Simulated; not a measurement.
# MnSe (Fm-3m): a series of runs

One crystal, MnSe, is run at these levels: r2SCAN; tasks: single point, equation of state.

Everything below comes from runs of the program. Logs are shortened: lines on timing, memory, paths and dates and some standing lists are left out, and cuts for length are marked.

**1. The structure**

Symmetry: Fm-3m, No. 225, cubic system. The conventional cell has a = 5.469 Å, b = 5.469 Å, c = 5.469 Å, α = 90.00°, β = 90.00°, γ = 90.00°. Around Se (site symmetry m-3m) lie 6 Mn at 2.73 Å. Around Mn (site symmetry m-3m) lie 6 Se at 2.73 Å.

The cell is a database's computed one.

**2. Single point, r2SCAN, collinear spin, ferromagnetic start, 19.22 Å³/atom (volume scaled by 0.94)**

File input.yaml:

```yaml
crystal:
  lattice:
    - [0.0, 2.6784741167, 2.6784741167]
    - [2.6784741167, 0.0, 2.6784741167]
    - [2.6784741167, 2.6784741167, 0.0]
  atoms:
    - { symbol: Se, position: [0.5, 0.5, 0.5] }
    - { symbol: Mn, position: [0.0, 0.0, 0.0], spin: 4.0 }
hamiltonian:
  xc: r2scan
  pseudopotentials: { kind: paw }
magnetization:
  spin_polarized: true
kpoints:
  mp_grid: { grid: [8, 8, 8] }
scf:
  occupations: { method: fermi_dirac, width: 0.05 }
output:
  forces: true
  stress: true
  eigenvalues: true
```

Potentials or basis: built-in PAW.

Command:

```sh
$ dft run input.yaml --threads 2 --pin off --max-ram 5632MiB --backend cpu --events-out ev --progress --plain --runs-dir out
```

The log of the run:

```text
Warning: RAYON_NUM_THREADS=2 ignored (pool sized by the plan → 2); use --threads N
Engine: dft, aarch64-unknown-linux-gnu
Pseudopotentials: kind: paw
Pseudopotential: Se, paw, valence charge 16, recommended cutoff 500 eV (meta_gga), Se.paw
Pseudopotential: Mn, paw, valence charge 15, recommended cutoff 500 eV (meta_gga), Mn.paw
Functional definition: r2SCAN
  parameter k0 = 0.174
  parameter k1 = 0.065
  parameter a1 = 4.9479
  exchange = r2scan_x(k0 = k0, k1 = k1, a1 = a1)
  correlation = r2scan_c
Crystal: 2 atoms, lattice volume = 38.432 Å³
Basis set: ecut = 500 eV, 941 PW (Γ), exchange–correlation on 120×120×120 points (64 copies of the dense FFT grid, shifted against one another)
Bands: 22, of which v1, the nominal top of the filled ones, is band 16 counted from 1 (15 counted from 0)
Symmetry: 48 space group operations
Space group: Fm-3m (ITA 225), of the structure as read, at distance tolerance 3.4e-5 Å
Magnetic group: BNS 225.116 (UNI 1618), of the structure as read, at distance tolerance 3.4e-5 Å
k-points: 29 of 512
Non-local potential: Se, projectors of the file, l = 0: 2, l = 1: 2, l = 2: 3, l = 3: 1
Non-local potential: Mn, projectors of the file, l = 0: 3, l = 1: 2, l = 2: 3, l = 3: 1
PAW form: soft (Blöchl's): semilocal exchange-correlation on the pseudo side does not see the compensation charge
PAW frozen core: Se, regenerated for the run's functional (the file was generated under x = pbe(κ = 0.804, μ = 0.2195149727645171), c = pbe(β = 0.06672455060314922))
PAW frozen core: Mn, regenerated for the run's functional (the file was generated under x = pbe(κ = 0.804, μ = 0.2195149727645171), c = pbe(β = 0.06672455060314922))
PAW one-centre angular grid: Se, 590 points (default); XC on 160 Gauss nodes
PAW one-centre angular grid: Mn, 590 points (default); XC on 160 Gauss nodes
Initial density: superposition of atomic densities (chi_scale 0.1, normalization cell, long waves kept (reshape's long-wave potential 0.00 eV rms))
Starting moments: Σ|m| = 4 μB on 1 of 2 sites
Initial wavefunctions: pseudopotential atomic-orbital guess
Functional: x = r2scan, c = r2scan; τ floored in thin density (d = 2e-4 eV/Å³)
SCF iter   1: F=—  HF=-9384.110660 eV  |F-HF|=—  |Δ(HF+E_count)|=         —  Δρ=1.06e-1 (↑1.06e-1 ↓3.38e-2)  dr2=7.02e0  dr2_τ=1.53e-2  dr2_m=5.61e-1  M=4.410 μB ∫|m|=4.414 μB  β_m=1.00  ethr=3.10e-3  ⟨swp⟩=4.9  Hψ=5069  notcnv=0
Mixer restart at iter 1: flushing history
preconditioner: auto → Kerker (q_TF=auto, 2.632 Å⁻¹)  [metal: Δε(μ)=0.039 eV  Ē_g=9.973 eV  σ=0.050 eV  W_gap=0.19  n_scr=14 (ndim 8)  ℏωp=21.6 eV  f_vac=0.000  D(μ)=1.58/eV (n_scr^D=14)]
spin=Collinear: Kerker preconditioning applied to the charge; magnetization (m = ρ↑ − ρ↓) channel mixes plain (no charge-response kernel on spin).
SCF iter   2: F=—  HF=-9383.632374 eV  |F-HF|=—  |Δ(HF+E_count)|=   4.78e-1  Δρ=3.52e-2 (↑3.52e-2 ↓3.07e-2)  dr2=1.91e0  dr2_τ=1.89e-2  dr2_m=8.10e-3  M=4.628 μB ∫|m|=4.636 μB  β_m=1.00  ethr=3.10e-3  ⟨swp⟩=2.8  Hψ=3097  notcnv=0  defer=21  κ⁻¹=1.0e0(r=1)
[... 14 lines left out ...]
SCF iter  16: F=—  HF=-9383.800663 eV  |F-HF|=—  |Δ(HF+E_count)|=   5.84e-7  Δρ=7.37e-6 (↑7.37e-6 ↓4.70e-6)  dr2=3.74e-8  dr2_τ=3.49e-10  dr2_m=1.53e-9  M=4.945 μB ∫|m|=4.952 μB  β_m=1.00  ethr=3.04e-10  ⟨swp⟩=2.0  Hψ=2181  notcnv=0  defer=38  κ⁻¹=3.0e-6(r=8)
SCF iter  17: F=—  HF=-9383.800663 eV  |F-HF|=—  |Δ(HF+E_count)|=   7.28e-8  Δρ=3.04e-6 (↑3.04e-6 ↓2.49e-6)  dr2=7.99e-9  dr2_τ=8.09e-11  dr2_m=1.70e-10  M=4.945 μB ∫|m|=4.952 μB  β_m=1.00  ethr=1.21e-10  ⟨swp⟩=2.3  Hψ=2164  notcnv=0  defer=38  κ⁻¹=1.5e-6(r=8)
SCF iter  18: F=-9383.800663 eV  HF=-9383.800663 eV  |F-HF|=3.27e-11  |Δ(HF+E_count)|=   7.93e-9  Δρ=1.11e-6 (↑1.11e-6 ↓6.70e-7)  dr2=5.94e-10  dr2_τ=1.70e-11  dr2_m=5.71e-11  M=4.945 μB ∫|m|=4.952 μB  ethr=2.58e-11  ⟨swp⟩=4.2  Hψ=4631  notcnv=0
SCF 1 converged in 18 iterations: F = -9383.800663 eV  dr2 = 5.94e-10
this state was not tested for a lower state beside it, because the mixer in use, unlike msr1, does not test its closes by its own steps (another_mixer; see scf.mixing.algorithm and scf.lower_state_search)
SCF converged after 18 iterations
Magnetization: 4.9447 μB (17.9723 up, 13.0277 down)
Absolute magnetization: 4.9450 μB (∫|ρ↑−ρ↓|, with the PAW one-centre terms)
Spin contamination: 0.0206 ħ² per cell (⟨S²⟩ above its minimum at these occupations)
Per-site moments (μB) at R_I (Å): [(0.14976323146431966, 1.10487057313875), (4.458241812194671, 1.10487057313875)]
Free energy (F): -9383.800663 eV
Harris-Foulkes:  -9383.800663 eV  (|F-HF|=3.27e-11)
Internal energy: -9383.796557 eV  (E = F + TS)
E sigma→0 (E₀):  -9383.798610 eV
Entropy (-TS):   -0.004106 eV (-2.053 meV/atom)
Fermi energy:    11.981418 eV
--- Per-component energies (eV) ---
  E_band       = -657.392961
  E_kinetic    = 419.787513
  E_local      = -4320.718866  (includes V_loc(G=0)·N_el)
  E_nonlocal   = -339.953524
  E_hartree    = 1976.104824
  E_xc         = -206.328573
  E_vxc        = -264.194935  (∫ρ·V_xc dr)
  E_paw        = -3243.640214  (= ΣΔE_a)
  E_vpaw       = -120.344661  (= ΣTr[D̂ρ^β])
  E_aug_tail   = -0.000206  (compensation charges beyond the density's cutoff)
  E_vtau       = 15.823516  (kinetic-family band-sum trace: ∫τ·v_τ [+ j·A + Jᵃ·Aᵃ] dr)
  E_ewald      = -3666.999697
  E_core_change = -2.047813  (= ΣΔE_core)
  E_smearing   = -0.004106  (= −TS)
  E_closure    = -0.000000  (closes the sum)
  Σ components = -9383.800663   (vs F -9383.800663, Δ=0.00e0)
--- Forces (eV/Å), atoms counted from 1 ---
  atom   1  Se     0.00000000    -0.00000000    -0.00000000
  atom   2  Mn    -0.00000000    -0.00000000    -0.00000000
  max |Σ_I F_I| component: 1.29e-29 eV/Å
--- Stress (GPa, compression-positive) ---
        4.682550       0.000000       0.000000
        0.000000       4.682550      -0.000000
        0.000000       0.000000       4.682550
  P = ⅓ Tr σ = 4.6825 GPa (46.825 kbar)
--- Band table (eV; the first three rows and the last of 58) ---
  k-point 0 ↑: bands = ["-74.0453", "-41.5348", "-41.5348", "-41.5348", "-36.8137", "-36.8137", "-36.8034", "-36.8034", "-36.8034", "-3.5648", "7.6503", "7.6503", "7.6503", "7.7361", "7.7361", "10.1815", "10.1815", "10.1815", "13.6327", "20.5092", "20.5092", "20.5092"]
  k-point 1 ↑: bands = ["-74.0453", "-41.5356", "-41.5350", "-41.5350", "-36.8135", "-36.8135", "-36.8034", "-36.8033", "-36.8033", "-3.4086", "7.4352", "7.4494", "7.4494", "7.7188", "7.7188", "9.2348", "10.5170", "10.5170", "14.7016", "19.3185", "20.3157", "20.3157"]
  k-point 2 ↑: bands = ["-74.0452", "-41.5375", "-41.5354", "-41.5354", "-36.8132", "-36.8132", "-36.8033", "-36.8031", "-36.8031", "-2.9867", "6.3448", "6.9611", "6.9611", "7.8525", "7.8525", "8.5173", "11.1804", "11.1804", "15.5282", "18.9005", "18.9005", "19.1287"]
  k-point 28 ↓: bands = ["-67.8067", "-36.7740", "-36.7726", "-36.7658", "-36.7658", "-36.7651", "-35.3239", "-35.3239", "-35.3199", "-1.6922", "6.9318", "6.9318", "7.6378", "13.5269", "13.5333", "13.5333", "13.9759", "14.0862", "18.2863", "19.7268", "20.4121", "20.4121"]
```

Run time: 8 s. Hardware: 2 threads of Arm Neoverse V1, shared host; peak memory 0.47 GiB.

What came out:

- Free energy: -9383.8007 eV
- Pressure: 4.7 GPa
- Band gap on the k mesh: none (metal or under the smearing width)
- Net moment: 4.94 μB per cell
- Absolute moment: 4.94 μB per cell
- Site moments: Se +0.15; Mn +4.46 μB

Caveat: the magnetic or orbital state may not be the lowest; a cell with one magnetic atom can't hold antiferromagnetic order, which such compounds often take; semilocal functionals often make such compounds metallic where correlation or magnetic order opens a gap, which also shifts bond lengths; the PAW data sets come from PBE, with cores solved anew for the run's functional, which leaves a small shift of forces and pressure.

**3. Single point, r2SCAN, collinear spin, ferromagnetic start, 19.62 Å³/atom (volume scaled by 0.96)**

input.yaml, as its differences from that of step 2:

```diff
@@ -2,5 +2,5 @@
   lattice:
-    - [0.0, 2.6784741167, 2.6784741167]
-    - [2.6784741167, 0.0, 2.6784741167]
-    - [2.6784741167, 2.6784741167, 0.0]
+    - [0.0, 2.697337232, 2.697337232]
+    - [2.697337232, 0.0, 2.697337232]
+    - [2.697337232, 2.697337232, 0.0]
   atoms:
```

Potentials or basis: built-in PAW.

Command:

```sh
$ dft run input.yaml --threads 2 --pin off --max-ram 5632MiB --backend cpu --events-out ev --progress --plain --runs-dir out
```

Wall time 7 s (2 threads of Arm Neoverse V1, shared host); peak memory 0.47 GiB.

It converged, with:

```yaml
Free_energy: -9383.8203 eV
Pressure: 3.0 GPa
Band_gap_on_the_k_mesh: none (metal or under the smearing width)
Net_moment: 4.96 μB per cell
Absolute_moment: 4.96 μB per cell
Site_moments: Se +0.15; Mn +4.48 μB
```

Caveat: the magnetic or orbital state may not be the lowest; a cell with one magnetic atom can't hold antiferromagnetic order, which such compounds often take; semilocal functionals often make such compounds metallic where correlation or magnetic order opens a gap, which also shifts bond lengths; the PAW data sets come from PBE, with cores solved anew for the run's functional, which leaves a small shift of forces and pressure.

**4. Single point, r2SCAN, collinear spin, ferromagnetic start, 20.03 Å³/atom (volume scaled by 0.98)**

input.yaml, as its differences from that of step 3:

```diff
@@ -2,5 +2,5 @@
   lattice:
-    - [0.0, 2.697337232, 2.697337232]
-    - [2.697337232, 0.0, 2.697337232]
-    - [2.697337232, 2.697337232, 0.0]
+    - [0.0, 2.7159401456, 2.7159401456]
+    - [2.7159401456, 0.0, 2.7159401456]
+    - [2.7159401456, 2.7159401456, 0.0]
   atoms:
```

Command:

```sh
$ dft run input.yaml --threads 2 --pin off --max-ram 5632MiB --backend cpu --events-out ev --progress --plain --runs-dir out
```

Run time: 7.2 s. Hardware: 2 threads of Arm Neoverse V1, shared host; peak memory 0.47 GiB.

It converged, with:

* Free energy: -9383.8314 eV
* Pressure: 1.4 GPa
* Band gap on the k mesh: none (metal or under the smearing width)
* Net moment: 4.98 μB per cell
* Absolute moment: 4.98 μB per cell
* Site moments: Se +0.15; Mn +4.51 μB

Caveat: the magnetic or orbital state may not be the lowest; a cell with one magnetic atom can't hold antiferromagnetic order, which such compounds often take; semilocal functionals often make such compounds metallic where correlation or magnetic order opens a gap, which also shifts bond lengths; the PAW data sets come from PBE, with cores solved anew for the run's functional, which leaves a small shift of forces and pressure.

**5. Single point, r2SCAN, collinear spin, ferromagnetic start, 20.44 Å³/atom**

input.yaml, as its differences from that of step 4:

```diff
@@ -2,5 +2,5 @@
   lattice:
-    - [0.0, 2.7159401456, 2.7159401456]
-    - [2.7159401456, 0.0, 2.7159401456]
-    - [2.7159401456, 2.7159401456, 0.0]
+    - [0.0, 2.7342916492, 2.7342916492]
+    - [2.7342916492, 0.0, 2.7342916492]
+    - [2.7342916492, 2.7342916492, 0.0]
   atoms:
@@ -21 +21,5 @@
   eigenvalues: true
+  write_density: true
+  write_potential: true
+  elf: true
+  volumetric_format: npy
```

Command:

```sh
$ dft run input.yaml --threads 2 --pin off --max-ram 5632MiB --backend cpu --events-out ev --progress --plain --runs-dir out
```

Run time: 8.1 s. Hardware: 2 threads of Arm Neoverse V1, shared host; peak memory 0.48 GiB.

It converged, with:

```
Free energy            : -9383.8349 eV
Pressure               : 0.0 GPa
Band gap on the k mesh : none (metal or under the smearing width)
Net moment             : 4.99 μB per cell
Absolute moment        : 4.99 μB per cell
Site moments           : Se +0.14; Mn +4.53 μB
```

Caveat: the magnetic or orbital state may not be the lowest; a cell with one magnetic atom can't hold antiferromagnetic order, which such compounds often take; semilocal functionals often make such compounds metallic where correlation or magnetic order opens a gap, which also shifts bond lengths; the PAW data sets come from PBE, with cores solved anew for the run's functional, which leaves a small shift of forces and pressure.

**6. Single point, r2SCAN, collinear spin, ferromagnetic start, 20.85 Å³/atom (volume scaled by 1.02)**

File input.yaml:

```yaml
crystal:
  lattice:
    - [0.0, 2.7524000686, 2.7524000686]
    - [2.7524000686, 0.0, 2.7524000686]
    - [2.7524000686, 2.7524000686, 0.0]
  atoms:
    - { symbol: Se, position: [0.5, 0.5, 0.5] }
    - { symbol: Mn, position: [0.0, 0.0, 0.0], spin: 4.0 }
hamiltonian:
  xc: r2scan
  pseudopotentials: { kind: paw }
magnetization:
  spin_polarized: true
kpoints:
  mp_grid: { grid: [8, 8, 8] }
scf:
  occupations: { method: fermi_dirac, width: 0.05 }
output:
  forces: true
  stress: true
  eigenvalues: true
```

Potentials or basis: built-in PAW.

Command:

```sh
$ dft run input.yaml --threads 2 --pin off --max-ram 5632MiB --backend cpu --events-out ev --progress --plain --runs-dir out
```

Run time: 7.8 s. Hardware: 2 threads of Arm Neoverse V1, shared host; peak memory 0.48 GiB.

Results (log left out):

| Quantity | Value |
| --- | --- |
| Free energy | -9383.8312 eV |
| Pressure | -1.4 GPa |
| Band gap on the k mesh | 0.14 eV, indirect (least direct gap 1.68 eV) |
| Net moment | 4.99 μB per cell |
| Absolute moment | 5.00 μB per cell |
| Site moments | Se +0.14; Mn +4.55 μB |

Caveat: the magnetic or orbital state may not be the lowest; a cell with one magnetic atom can't hold antiferromagnetic order, which such compounds often take; the PAW data sets come from PBE, with cores solved anew for the run's functional, which leaves a small shift of forces and pressure.

**7. Single point, r2SCAN, collinear spin, ferromagnetic start, 21.26 Å³/atom (volume scaled by 1.04)**

input.yaml, as its differences from that of step 6:

```diff
@@ -2,5 +2,5 @@
   lattice:
-    - [0.0, 2.7524000686, 2.7524000686]
-    - [2.7524000686, 0.0, 2.7524000686]
-    - [2.7524000686, 2.7524000686, 0.0]
+    - [0.0, 2.7702732972, 2.7702732972]
+    - [2.7702732972, 0.0, 2.7702732972]
+    - [2.7702732972, 2.7702732972, 0.0]
   atoms:
```

Command:

```sh
$ dft run input.yaml --threads 2 --pin off --max-ram 5632MiB --backend cpu --events-out ev --progress --plain --runs-dir out
```

Wall time 7.7 s (2 threads of Arm Neoverse V1, shared host); peak memory 0.48 GiB.

Results (log left out):

```yaml
Free_energy: -9383.8210 eV
Pressure: -2.6 GPa
Band_gap_on_the_k_mesh: 0.26 eV, indirect (least direct gap 1.73 eV)
Net_moment: 5.00 μB per cell
Absolute_moment: 5.00 μB per cell
Site_moments: Se +0.13; Mn +4.56 μB
```

Caveat: the magnetic or orbital state may not be the lowest; a cell with one magnetic atom can't hold antiferromagnetic order, which such compounds often take; the PAW data sets come from PBE, with cores solved anew for the run's functional, which leaves a small shift of forces and pressure.

**8. Single point, r2SCAN, collinear spin, ferromagnetic start, 21.67 Å³/atom (volume scaled by 1.06)**

input.yaml, as its differences from that of step 7:

```diff
@@ -2,5 +2,5 @@
   lattice:
-    - [0.0, 2.7702732972, 2.7702732972]
-    - [2.7702732972, 0.0, 2.7702732972]
-    - [2.7702732972, 2.7702732972, 0.0]
+    - [0.0, 2.7879188258, 2.7879188258]
+    - [2.7879188258, 0.0, 2.7879188258]
+    - [2.7879188258, 2.7879188258, 0.0]
   atoms:
@@ -21 +21,5 @@
   eigenvalues: true
+  write_density: true
+  write_potential: true
+  elf: true
+  volumetric_format: npy
```

Command:

```sh
$ dft run input.yaml --threads 2 --pin off --max-ram 5632MiB --backend cpu --events-out ev --progress --plain --runs-dir out
```

Wall time 8.2 s (2 threads of Arm Neoverse V1, shared host); peak memory 0.48 GiB.

Results (log left out):

| Quantity | Value |
| --- | --- |
| Free energy | -9383.8046 eV |
| Pressure | -3.8 GPa |
| Band gap on the k mesh | 0.38 eV, indirect (least direct gap 1.78 eV) |
| Net moment | 5.00 μB per cell |
| Absolute moment | 5.00 μB per cell |
| Site moments | Se +0.13; Mn +4.58 μB |

Caveat: the magnetic or orbital state may not be the lowest; a cell with one magnetic atom can't hold antiferromagnetic order, which such compounds often take; the PAW data sets come from PBE, with cores solved anew for the run's functional, which leaves a small shift of forces and pressure.

**9. Equation of state, r2SCAN, collinear spin, ferromagnetic start**

Potentials or basis: built-in PAW.

No new run: the results of the series are fitted here.

Results:

| Quantity | Value |
| --- | --- |
| Equilibrium volume | 20.43 Å³/atom |
| Bulk modulus | 70 GPa |
| Pressure derivative of the bulk modulus | 3.0 |

Energy against volume, from the lowest point:
| volume (Å³/atom) | energy (meV/atom) |
| --- | --- |
| 19.216 | 17.11 |
| 19.625 | 7.30 |
| 20.034 | 1.74 |
| 20.443 | 0.00 |
| 20.851 | 1.82 |
| 21.260 | 6.96 |
| 21.669 | 15.13 |

Caveat: the magnetic or orbital state may not be the lowest; the PAW data sets were made with another functional, which shifts forces and pressure a little.
